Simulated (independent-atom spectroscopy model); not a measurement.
Microprobe k-ratios of Li₂CuO₂

Material: Li₂CuO₂, density 3.707 g/cm³ (from a cell in the Crystallography Open Database). Simulated microprobe data: single-scattering Monte Carlo (8000 tracks, Dirac elastic cross sections, Joy-Luo stopping), k-ratios against notional pure-element standards, absorption on the way out, no fluorescence or Coster-Kronig feeding. H to Be give no line. Absorption of lines under 1 keV comes from tables that are poor there, so their k-ratios are uncertain by tens of per cent; lines near an edge of the matrix are ill-defined too.

Input settings:

```yaml
task: "epma"
elements: ["Li", "Cu", "O"]
counts: [2, 1, 2]
density: 3.707   # g/cm^3
beam_energy: 25.0   # keV
take_off_angle: 40   # deg
```

Beam 25 keV at normal incidence, take-off angle 40°.

```tsv
line	mass share (%)	k-ratio	k / mass fraction	escaping fraction	mean depth (nm)
Cu Kα	58.1	0.526	0.91	0.98	940
O Kα	29.2	0.153	0.52	0.19	1300
```

Run: 0.59 s of CPU time on 1 thread of Intel(R) Xeon(R) Processor @ 2.60GHz (shared host), peak memory 0.87 GiB. The time includes the standards where they had not yet been cached.
